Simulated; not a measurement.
Level of theory: DFT PBE, scalar-relativistic, plane waves, PAW. All cells share a 420 eV cutoff and Γ-centred k meshes spaced at most 0.3 Å⁻¹ (0.19 for metals, 2π included).

Temperature and zero-point effects are left out. Only the structures computed here compete, so a lower one can exist. The k mesh leaves about 4 meV/atom of noise in metals. Spin–orbit coupling is left out. No run is spin-polarised.

4 distinct structures were compared, and only named types are asked about.

Question: Which is lower for Hf2S, the cubic Laves (C15) or the 3R molybdenite structure, and by how much?

Answer: The 3R molybdenite structure, by 1547 meV/atom. It takes 19.4 Å³/atom against 22.3.

Cost: 7 of the runs behind this (PBE cell relaxation) took 14 s to 11 min of wall time each (median 3.3 min), on 1 to 8 threads of various Intel Xeon processors (where recorded). Some shared hosts; development build.
